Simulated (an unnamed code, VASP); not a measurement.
**HfS: VASP beside the unnamed code**

```
CELL_PARAMETERS angstrom
3.31609 0.00000 0.00000
-1.65805 2.87182 0.00000
0.00000 0.00000 3.35923
ATOMIC_POSITIONS crystal
Hf 0.00000 0.00000 0.00000
S 0.66667 0.33333 0.50000
```

Change from the starting cell: volume scaled by 0.94.

Alike in both runs: task single point; functional PBE; k mesh 9 × 9 × 8; occupations fermi-dirac, width 0.05 eV; no spin polarisation.

|  | VASP | unnamed code |
| --- | --- | --- |
| version | VASP 6.6.1 | unnamed code |
| potentials or method | VASP PAW PBE potentials, release 64 (Hf_pv, S) | unnamed-code PAW |
| plane-wave cutoff (eV) | 520 | 420 |
| valence electrons in the cell | 16 | 32 |

|  | VASP | unnamed code | unnamed code less VASP |
| --- | --- | --- | --- |
| gap on the k mesh at the Fermi level (eV) | none | none | - |
| pressure (GPa) | 12.9 | 13.6 | +0.65 |
| largest component of the traceless stress (GPa) | 1.50 | 1.56 | +0.057 |

A gap of «none» marks a metal or a gap that the smearing closes. The functional is the same, so the differences come from potentials, cutoffs and numerics. The two sets of potentials don't hold the same shells in valence.

The runs have no spin-orbit coupling, so splittings on Hf are missing.

Cost of the runs:

- unnamed code: 1.9 s of wall time on 2 threads of an AMD EPYC 7B13 (Zen 3), started by `dft run input.yaml --threads 2 --pin off --max-ram 5120MiB --backend cpu --events-out ev --progress --plain --runs-dir out`.

Each run was timed once on a shared host, so it is rough. A time includes anything else that the run computed. The unnamed code was a development build.
